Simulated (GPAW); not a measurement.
Here is a GPAW 26.7.0 calculation.

The input run.py:

```python
from ase.dft.bandgap import bandgap
from ase.io import read, write
from ase.units import GPa
from gpaw import GPAW, PW

atoms = read('POSCAR')

calc = GPAW(mode=PW(800),
            xc='PBE',
            kpts={'size': (9, 9, 6), 'gamma': True},
            occupations={'name': 'fermi-dirac', 'width': 0.05},
            nbands=26,
            convergence={'density': 1e-05, 'energy': 1e-05},
            maxiter=150,
            txt='gpaw.txt')
atoms.calc = calc
energy = atoms.get_potential_energy()
forces = atoms.get_forces()
stress = atoms.get_stress()
calc.write('gs.gpw')
write('result.traj', atoms)
print(f'Energy: {energy:.6f} eV')
print('Forces (eV/A):')
print(forces.round(4))
print('Stress (GPa):', (stress / GPa).round(3))
print('Fermi level:', round(calc.get_fermi_level(), 4), 'eV')
print(f'Gap: {bandgap(calc)[0]:.4f} eV, direct: {bandgap(calc, direct=True)[0]:.4f} eV')
```

File POSCAR:

```
CdH2O2
1.0
    3.5155259648      0.0000000000      0.0000000000
   -1.7577629824      3.0445347932      0.0000000000
    0.0000000000      0.0000000000      4.6429792900
Cd O H
1 2 2
Direct
    0.0038870000     -0.0058420000      0.0017260000
    0.3134050000      0.6619850000      0.2442110000
    0.6658110000      0.3312140000      0.7634770000
    0.3420710000      0.6717870000      0.4518640000
    0.6773590000      0.3291970000      0.5516250000
```

Potentials or basis: GPAW PAW data sets (gpaw-data 1.2.1), pw.

Command:

```sh
$ OMP_NUM_THREADS=1 python run.py
```

(1) What does it give for the pressure?

(2) Estimate the band gap on the k mesh.

Answers

(1) 2.7 GPa.

(2) 1.71 eV, indirect (least direct gap 2.01 eV).

Caveat: an odd mesh through Γ misses points on the zone boundary, where band edges often lie.

Time and hardware: the PBE single point behind this (5 atoms in its input) took 5.1 min of wall time on one thread of Arm Neoverse V1. The host was shared with other jobs, which can slow a run.
